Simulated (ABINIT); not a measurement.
TiS, 2 atoms in the cell. It takes space group P-6m2 (No. 187, hexagonal). The conventional cell has a = 3.267 Å, b = 3.267 Å, c = 3.217 Å, α = 90.00°, β = 90.00°, γ = 120.00°. Around Ti (site symmetry -6m2) lie 6 S at 2.48 Å. Around S (site symmetry -6m2) lie 6 Ti at 2.48 Å. The cell comes from a database or a generator and needn't be the stable form of this composition.

- Program: ABINIT 10.8.3 (patched build)
- Task: single point
- Functional: WC
- Potentials or basis: JTH PAW PBE v2.0
- Cutoff: 653 eV
- k mesh: 9 × 9 × 8
- Occupations: fermi-dirac, width 0.05 eV
- Spin: no spin polarisation
- Fine-grid cutoff: 1251.72 eV

Potentials or basis: JTH PAW PBE v2.0.

Run with:

```bash
$ abinit run.abi > log 2>&1
```

Hardware: 1 thread of Arm Neoverse V1 (shared host).

**Question.** How long does it take, and how much memory?

**Answer.** Wall time 35 s on 1 thread of Arm Neoverse V1 (shared host), peak memory 0.12 GiB. Counts: scf iterations 13, mpi ranks 1, k points 60, bands 13, plane waves 1147.
